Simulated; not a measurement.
# ZrS

```xyz
2
Lattice="0.0000 2.6235 2.6235 2.6235 0.0000 2.6235 2.6235 2.6235 0.0000" Properties=species:S:1:pos:R:3 pbc="T T T"
Zr    0.0000    0.0000    0.0000
S     2.6235    2.6235    2.6235
```

Atoms are numbered in the order listed.

The cell is the one relaxed in the Materials Project (mp-1925), not relaxed further here; entries there can be hypothetical.

Methods: DFT, PBE, all-electron LAPW, scalar-relativistic; DFT, PBE, PAW with the program's default frozen-core files, scalar-relativistic.

For LAPW: a Γ-centred 11×11×11 k mesh, Fermi–Dirac smearing of 0.05 eV, basis error target 0.5 meV/atom, no spin polarisation. PAW takes a cutoff of 420 eV at this cell. The runs share mesh, smearing and spin set-up. Values come from LAPW unless marked.

```yaml
Pressure_at_this_cell: -1.29 GPa
Band_gap: "none: bands cross the Fermi level, a metal"
Density_of_states_at_the_Fermi_level_0.2_eV_bin: 1.42 states/eV per cell
Löwdin_charges_with_0.14_e_of_the_cell_spilling_out_of_the_atomic_basis_so_their_sizes_and_signs_hang_on_that_basis: Zr1 0.32, S2 -0.18 e
Bader_charges_from_the_PAW_run: Zr1 +1.59, S2 -1.59 e
Volume_per_atom: 18.06 Å³
```

Timing: of two timed runs behind this (inputs of 2 atoms), the shorter took 14 s of wall time and the longer 19 s, on one thread (processor not recorded). The program was a development build.
